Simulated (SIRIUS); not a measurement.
## LaS in SIRIUS: convergence with density tol

Input of the first run (density tol 0.01); the others differ in this setting and in those tied to it:

File sirius.json:

```json
{
  "control": {
    "processing_unit": "cpu",
    "verbosity": 2,
    "num_bands_to_print": 16,
    "print_forces": true,
    "print_stress": true
  },
  "parameters": {
    "electronic_structure_method": "pseudopotential",
    "xc_functionals": ["XC_GGA_X_PBE", "XC_GGA_C_PBE"],
    "gk_cutoff": 10.5,
    "pw_cutoff": 21.0,
    "ngridk": [8, 8, 8],
    "shiftk": [0, 0, 0],
    "smearing": "gaussian",
    "smearing_width": 0.0018374661,
    "num_bands": 16,
    "num_mag_dims": 0,
    "num_dft_iter": 100,
    "energy_tol": 0.01,
    "density_tol": 0.01
  },
  "iterative_solver": {
    "type": "davidson",
    "min_tolerance": 1e-10
  },
  "mixer": {
    "type": "anderson",
    "beta": 0.7,
    "max_history": 8
  },
  "settings": {
    "tol_ne": 1e-10
  },
  "unit_cell": {
    "lattice_vectors": [
      [0.0, 5.53122836678, 5.53122836678],
      [5.53122836678, 0.0, 5.53122836678],
      [5.53122836678, 5.53122836678, 0.0]
    ],
    "atom_coordinate_units": "lattice",
    "atom_types": ["La", "S"],
    "atom_files": {
      "La": "La.json",
      "S": "S.json"
    },
    "atoms": {
      "La": [
        [0.0, 0.0, 0.0]
      ],
      "S": [
        [0.5, 0.5, 0.5]
      ]
    }
  }
}
```

Potentials or basis: PseudoDojo 0.5 PBE standard (scalar relativistic).

The run is started by

```bash
$ upf_to_json La.upf
$ upf_to_json S.upf
$ OMP_NUM_THREADS=1 sirius.scf --input=sirius.json --output=out.json --task=0
```

Hardware: 1 thread of Arm Neoverse V1, on a shared host.

```tsv
density tol	energy less the tightest run, at zero smearing (meV/atom)	SCF cycles	CPU time (s)	peak memory (GiB)
0.01	0.00	22	170	0.71
0.001	0.00	22	180	0.71
0.0001	0.00	22	170	0.71
1e-05	0.00	22	180	0.71
1e-06	0.00	22	170	0.71
1e-07	0.00	22	170	0.71
```

Against the tightest run, the energy stays within 1 meV/atom from 0.01 on. The tightest run that finished is the yardstick and may itself not be fully converged.

The run has no spin-orbit coupling, so splittings on La are missing.
